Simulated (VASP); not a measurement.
## SiTe2: equation of state with PBE

The system is SiTe2.

```
CELL_PARAMETERS angstrom
3.80047 0.00000 0.00000
-1.90024 3.29130 0.00000
0.00000 0.00000 7.07909
ATOMIC_POSITIONS crystal
Te 0.66667 0.33333 0.22659
Te 0.33333 0.66667 0.77341
Si 0.00000 0.00000 0.00000
```

The cell comes from a database or a generator and needn't be the stable form of this composition.

```yaml
Program: VASP 6.6.1
Task: equation of state
Functional: PBE
Potentials_or_basis: VASP PAW PBE potentials, release 64 (Te, Si)
Cutoff: 520 eV
k_mesh: 8 × 8 × 4
Occupations: fermi-dirac, width 0.05 eV
Spin: no spin polarisation
```

```yaml
Equilibrium_volume: 29.89 Å³/atom
Bulk_modulus_at_fixed_shape_and_positions: 52 GPa
Pressure_derivative_of_the_bulk_modulus: 4.6
```

Energy against volume, from the lowest point:
```
volume (Å³/atom)  energy (meV/atom)
          27.745              28.30
          28.336              14.17
          28.926               5.09
          29.516               0.52
          30.107               0.00
          30.697               3.09
          31.287               9.40
```

All runs of the series together: 9.1 min on 1 thread of AMD EPYC 7R43 64-Core Processor (Zen 3), with other jobs on the host.

Caveat: the cell was scaled at fixed shape and fractional positions, which overstates the stiffness of a crystal with free parameters, most of all of layers and chains; this functional lacks dispersion, which binds the layers, so the pressure and a relaxed spacing across them are unreliable. The run has no spin-orbit coupling, so splittings on Te are missing.
